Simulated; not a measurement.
# SiAs2: a trial structure relaxed, part 3 of 3

Aim: relax SiAs2 from this start, structure listed in a database for this formula (Pbam, No. 55), and see where it ends.

DFT PBE, scalar-relativistic, plane waves, PAW. The steps go on from the part before.

## 4. Changing settings: chi_scale 0.3

Contents of input.yaml:

```yaml
crystal:
  lattice:
    - [10.5609080891, 0.0, 0.0]
    - [0.0, 16.0250374435, 0.0]
    - [0.0, 0.0, 3.6809121419]
  atoms:
    - { symbol: Si, position: [0.6995628395, 0.2677222596, 0.0] }
    - { symbol: Si, position: [0.3004371605, 0.7322777404, 0.0] }
    - { symbol: Si, position: [0.8004371605, 0.7677222596, 0.0] }
    - { symbol: Si, position: [0.1995628395, 0.2322777404, 0.0] }
    - { symbol: Si, position: [0.9156608231, 0.1603675111, 0.5] }
    - { symbol: Si, position: [0.0843391769, 0.8396324889, 0.5] }
    - { symbol: Si, position: [0.5843391769, 0.6603675111, 0.5] }
    - { symbol: Si, position: [0.4156608231, 0.3396324889, 0.5] }
    - { symbol: As, position: [0.6158067681, 0.1252312161, 0.0] }
    - { symbol: As, position: [0.3841932319, 0.8747687839, 0.0] }
    - { symbol: As, position: [0.8841932319, 0.6252312161, 0.0] }
    - { symbol: As, position: [0.1158067681, 0.3747687839, 0.0] }
    - { symbol: As, position: [0.7441815154, 0.0617746622, 0.5] }
    - { symbol: As, position: [0.2558184846, 0.9382253378, 0.5] }
    - { symbol: As, position: [0.7558184846, 0.5617746622, 0.5] }
    - { symbol: As, position: [0.2441815154, 0.4382253378, 0.5] }
    - { symbol: As, position: [0.5476981762, 0.3797717352, 0.0] }
    - { symbol: As, position: [0.4523018238, 0.6202282648, 0.0] }
    - { symbol: As, position: [0.9523018238, 0.8797717352, 0.0] }
    - { symbol: As, position: [0.0476981762, 0.1202282648, 0.0] }
    - { symbol: As, position: [0.8377305975, 0.3001383998, 0.5] }
    - { symbol: As, position: [0.1622694025, 0.6998616002, 0.5] }
    - { symbol: As, position: [0.6622694025, 0.8001383998, 0.5] }
    - { symbol: As, position: [0.3377305975, 0.1998616002, 0.5] }
basis:
  ecutwfc: 420
kpoints:
  mp_grid: { grid: [4, 2, 8] }
hamiltonian:
  xc: pbe
scf:
  occupations: { method: gaussian, width: 0.02 }
  initial_density: { chi_scale: 0.3 }
output:
  forces: true
  eigenvalues: true
  stress: true
```

Launch:

```
> dft run input.yaml --threads 4 --pin off --max-ram 10240MiB --backend cpu --events-out ev --progress --plain --runs-dir out
```

Output, shortened:

```text
Warning: RAYON_NUM_THREADS=4 ignored (pool sized by the plan → 4); use --threads N
[...]
Pseudopotentials: kind: paw
Pseudopotential: Si, paw, valence charge 4, recommended cutoff 420 eV (normal), Si.paw
Pseudopotential: As, paw, valence charge 15, recommended cutoff 420 eV (normal), As.paw
Functional definition: PBE
[...]
Crystal: 24 atoms, lattice volume = 622.954 Å³
[...]
  atom   5  Si     0.00076922     0.00037715     0.00000000
  atom   6  Si    -0.00076922    -0.00037715     0.00000000
  atom   7  Si    -0.00076922     0.00037715     0.00000000
  atom   8  Si     0.00076922    -0.00037715     0.00000000
[...]
--- Stress (GPa, compression-positive) ---
        0.009410       0.000000       0.000000
        0.000000       0.005764       0.000000
        0.000000       0.000000       0.006021
  P = ⅓ Tr σ = 0.0071 GPa (0.071 kbar)
--- Band table (eV; the first three rows and the last of 30) ---
[...]
```

Wall time 75 s (4 threads of Arm Neoverse V2, shared host); peak memory 3.6 GiB.

| run | ending | energy change | pressure (GPa) | gap (eV) | force (eV/Å) | cycles | time |
| --- | --- | --- | --- | --- | --- | --- | --- |
| step 3 | converged | 0 | 0.0 | 1.17 | 0.00 | - | 11 min |
| variant | converged | 0.0 meV/atom | 0.0 | 1.17 | 0.00 | 11 | 75 s |

The changed start doesn't alter the result here (within 0.5 meV/atom).

## 5. Results

What follows sums up all 3 parts. Changes of volume or cell count from the first structure of part 1.

Formation energies count from the elements, computed with the same settings in runs not shown here.

| quantity | value |
| --- | --- |
| cell | a = 10.561 Å, b = 16.025 Å, c = 3.681 Å, α = 90.00°, β = 90.00°, γ = 90.00° |
| space group | Pbam (No. 55) |
| volume | 25.96 Å³/atom |
| gap on the mesh | 1.17 eV |
| formation energy from the elements | -0.089 eV/atom |

The space group stayed Pbam, and from the first guess the volume went from 24.71 to 25.96 Å³/atom. With -0.09 eV/atom it lies under the elements, which doesn't yet make it stable against other compounds of them.

The gaps are Kohn-Sham values of a semilocal functional, not quasiparticle or optical gaps. Such gaps usually fall short of the measured ones.
